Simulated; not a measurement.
The following input was run with an electronic-structure code.

```yaml
crystal:
  lattice:
    - [1.8423468426, 1.0636794455, 6.0455612265]
    - [-1.8423468426, 1.0636794455, 6.0455612265]
    - [0.0, -2.1273588911, 6.0455612265]
  atoms:
    - { symbol: K, position: [0.000403456, 0.000403456, 0.000403456] }
    - { symbol: "Y", position: [0.4995557022, 0.4995557022, 0.4995557022] }
    - { symbol: O, position: [0.2265040249, 0.2265040249, 0.2265040249] }
    - { symbol: O, position: [0.7735368168, 0.7735368168, 0.7735368168] }
basis:
  ecutwfc: 420
kpoints:
  mp_grid: { grid: [9, 9, 9] }
hamiltonian:
  xc: pbe
scf:
  occupations: { method: gaussian, width: 0.02 }
output:
  forces: true
  stress: true
  eigenvalues: true
  populations: true
```

Run as
```bash
dft run input.yaml --threads 1 --pin off --max-ram 1331MiB --backend cpu --events-out ev --progress --plain --runs-dir out
```

Theory: DFT PBE, scalar-relativistic, plane waves, PAW.

Abridged output:

```
Pseudopotentials: kind: paw
Pseudopotential: K, paw, valence charge 9, recommended cutoff 420 eV (normal)
Pseudopotential: Y, paw, valence charge 11, recommended cutoff 420 eV (normal)
Pseudopotential: O, paw, valence charge 6, recommended cutoff 420 eV (normal)
Functional definition: PBE
Crystal: 4 atoms, lattice volume = 71.084 Å³
Basis set: ecut = 420 eV, 1413 PW (Γ), FFT grids on a1−a3, a2−a3, a3, exchange–correlation on 50×50×90 points (8 copies of the dense FFT grid, shifted against one another)
Bands: 20, of which v1, the nominal top of the filled ones, is band 16 counted from 1 (15 counted from 0)
Symmetry: 6 space group operations
Space group: R3m (ITA 160), of the structure as read, at distance tolerance 4.1e-5 Å
k-points: 85 of 729 (time reversal used)
Initial density: superposition of atomic densities (neutral atoms: chi_scale 0, normalization atom), corrected by the library's trained network
Initial wavefunctions: pseudopotential atomic-orbital guess
Functional: x = pbe(κ = 0.804, μ = 0.21951497), c = pbe(β = 0.06672455)
SCF iter   1: F=—  HF=-6527.127392 eV  |F-HF|=—  |Δ(HF+E_count)|=         —  Δρ=9.25e-4  dr2=3.78e-4  ethr=1.77e-3  ⟨swp⟩=6.2  Hψ=8558  notcnv=0
SCF iter   2: F=—  HF=-6527.125981 eV  |F-HF|=—  |Δ(HF+E_count)|=   1.41e-3  Δρ=5.60e-4  dr2=1.34e-4  ethr=1.18e-6  ⟨swp⟩=2.0  Hψ=3905  notcnv=0
SCF iter   3: F=—  HF=-6527.126043 eV  |F-HF|=—  |Δ(HF+E_count)|=   6.25e-5  Δρ=2.83e-4  dr2=3.04e-5  ethr=4.20e-7  ⟨swp⟩=2.0  Hψ=2635  notcnv=0
SCF iter   4: F=—  HF=-6527.126104 eV  |F-HF|=—  |Δ(HF+E_count)|=   6.13e-5  Δρ=1.18e-4  dr2=3.12e-6  ethr=9.49e-8  ⟨swp⟩=2.0  Hψ=2210  notcnv=0
SCF iter   5: F=—  HF=-6527.126124 eV  |F-HF|=—  |Δ(HF+E_count)|=   1.93e-5  Δρ=4.66e-5  dr2=1.03e-6  ethr=9.76e-9  ⟨swp⟩=2.0  Hψ=2840  notcnv=0
SCF iter   6: F=—  HF=-6527.126125 eV  |F-HF|=—  |Δ(HF+E_count)|=   1.84e-6  Δρ=1.80e-5  dr2=1.66e-7  ethr=3.23e-9  ⟨swp⟩=2.0  Hψ=2436  notcnv=0
SCF iter   7: F=-6527.126126 eV  HF=-6527.126126 eV  |F-HF|=2.92e-8  |Δ(HF+E_count)|=   2.01e-7  Δρ=4.75e-6  dr2=1.13e-8  ethr=3.13e-10  ⟨swp⟩=5.0  Hψ=6804  notcnv=0
SCF 1 converged in 7 iterations: F = -6527.126126 eV  dr2 = 1.13e-8
SCF converged after 7 iterations
Free energy (F): -6527.126126 eV
Harris-Foulkes:  -6527.126126 eV  (|F-HF|=2.92e-8)
Internal energy: -6527.126126 eV  (E = F + TS)
E sigma→0 (E₀):  -6527.126126 eV
Fermi energy:    8.004745 eV
--- Per-component energies (eV) ---
  E_band       = -203.025534
  E_kinetic    = 906.731548
  E_local      = -1841.549619  (includes V_loc(G=0)·N_el)
  E_nonlocal   = 157.317130
  E_hartree    = 640.644668
  E_xc         = -458.035656
  E_vxc        = -554.730945  (∫ρ·V_xc dr)
  E_paw        = -3922.164110  (= ΣΔE_a)
  E_vpaw       = -152.088722  (= ΣTr[D̂ρ^β])
  E_aug_tail   = 0.004802  (compensation charges beyond the density's cutoff)
  E_ewald      = -2010.074887
  E_smearing   =  0.000000  (= −TS)
--- Forces (eV/Å), atoms counted from 1 ---
  atom   1  K      0.00000000     0.00000000    -0.06497125
  atom   2  Y      0.00000000     0.00000000     0.14031062
  atom   3  O      0.00000000     0.00000000    -0.00831874
  atom   4  O      0.00000000     0.00000000    -0.06701631
--- Stress (GPa, compression-positive) ---
      -10.854768       0.000000       0.000000
        0.000000     -10.854768       0.000000
        0.000000       0.000000       0.722354
  P = ⅓ Tr σ = -6.9957 GPa (-69.957 kbar)
--- Band table (eV; the first three rows and the last of 85) ---
  k-point 0: bands = ["-33.9022", "-22.3378", "-14.2627", "-13.6535", "-13.6535", "-9.1333", "-8.4194", "-5.6566", "-5.6405", "-5.6405", "4.1125", "4.4444", "4.4444", "6.1705", "6.2165", "6.2165", "9.7708", "11.7288", "11.7288", "12.6035"]
  k-point 1: bands = ["-33.8977", "-22.3308", "-14.2391", "-13.7471", "-13.6652", "-9.0296", "-8.4633", "-5.6935", "-5.6686", "-5.6544", "4.2372", "4.5078", "4.5223", "5.8786", "6.1329", "6.1730", "10.1465", "11.6630", "11.9319", "12.7268"]
  k-point 2: bands = ["-33.8863", "-22.3128", "-14.1822", "-13.9625", "-13.6949", "-8.8190", "-8.5464", "-5.8161", "-5.6965", "-5.6890", "4.4180", "4.6811", "4.7168", "5.3455", "5.9462", "6.1954", "10.7907", "11.5945", "12.4319", "12.6720"]
  k-point 84: bands = ["-33.8977", "-22.3314", "-14.2316", "-13.7480", "-13.6653", "-9.1148", "-8.3782", "-5.6913", "-5.6747", "-5.6547", "4.4103", "4.5531", "4.5652", "5.7099", "5.9597", "6.0639", "11.2570", "11.3090", "11.7959", "12.0962"]
--- Löwdin populations: 4 sites ---
  site symbol q [e]
     0      K      8.1986
     1      Y      9.8864
     2      O      6.8702
     3      O      6.8685
  spilling = 0.005509 (of n_electrons = 32.000000)
```

The calculation finished and met its thresholds.

Time and hardware: the PBE single point behind this (4 atoms in its input) needed 25 s of wall time on one thread (processor not recorded). The program was a development build.
